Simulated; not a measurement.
# ZrOs under strong compression

```xyz
2
Lattice="3.2765 0.0000 0.0000 0.0000 3.2765 0.0000 0.0000 0.0000 3.2765" Properties=species:S:1:pos:R:3 pbc="T T T"
Zr    1.6382    1.6382    1.6382
Os    0.0000    0.0000    0.0000
```

The base volume is that of a database entry, so it needn't be at zero pressure; the structure needn't be the stable phase, at rest or compressed.

Its volume is scaled at fixed shape and fractional positions.

All numbers are PBE results (scalar-relativistic) from the program, with a Γ-centred 11×11×11 k mesh, Fermi–Dirac smearing of 0.05 eV, no spin polarisation. Methods: LAPW: all electrons, basis error target 1 meV/atom; PAW: frozen-core files, cutoff 420 eV; norm-conserving: pseudopotentials, cutoff 1007 eV.

Energies are extrapolated to zero smearing and count from the unscaled cell; pressure is positive in compression; gaps take the mesh and a band path. No temperature or zero-point motion is included.

Spin–orbit coupling is left out, which matters for the heavy atoms.

| V/V0 | V (Å³/atom) | P LAPW (GPa) | ΔE LAPW (eV/atom) | P PAW − LAPW (GPa) | ΔE PAW − LAPW (meV/atom) |
| --- | --- | --- | --- | --- | --- |
| 1.00 | 17.59 | 1.15 | 0.000 | -0.01 | 0.0 |
| 0.65 | 11.43 | 218.9 | ? | 0.43 | 3.9 |
| 0.45 | 7.91 | 834.0 | 12.990 | 2.38 | 30.1 |
| 0.40 | 7.03 | 1204 | 18.496 | 3.56 | 46.2 |

Task: What belongs in the row "0.65", column "ΔE LAPW (eV/atom)"?

Result: 2.969.

Task: From the table, what is the rise of the enthalpy H = E + pV up to the last row, and how stiff is the crystal between the last two rows?

Result: ΔH = 18.496 eV + (1204 GPa × 7.03 Å³ − 1.15 GPa × 17.59 Å³) × 0.006242 eV/(GPa·Å³) = 71.22 eV/atom, of which pV makes 74 %. The mean bulk modulus there is −ΔP/Δln V = 3140 GPa.

Task: At the smallest volume, how far does norm-conserving lie from LAPW in pressure?

Result: norm-conserving: +1.06 GPa, on a LAPW pressure of 1204 GPa.

Task: How do the Löwdin populations by LAPW change from the unscaled cell to the last row?

Result: Zr 4s 1.96 → 1.81, Zr 5s 0.81 → 0.42, Zr 4p 5.99 → 5.75, Zr 4d 3.12 → 4.50, Os 5s 1.96 → 1.83, Os 6s 0.91 → 0.53, Os 5p 5.98 → 5.86, Os 5d 7.07 → 7.16 electrons an atom. These are projections on the shells that the free atoms fill; 0.22 e a cell lies outside them at the start and 0.19 e at the end.

Time and hardware: 9 timed runs behind this (inputs of 2 atoms) took 3.3 to 58 s of wall time each (median 5.4 s), on one thread of Intel Xeon Platinum 8259CL (Skylake/Cascade Lake). Launch command: `dft run input.yaml --threads 1 --pin off --max-ram 2048MiB --backend cpu --events-out ev --progress --plain --runs-dir out`. The hosts were shared, so the times are rough. The program was a development build.
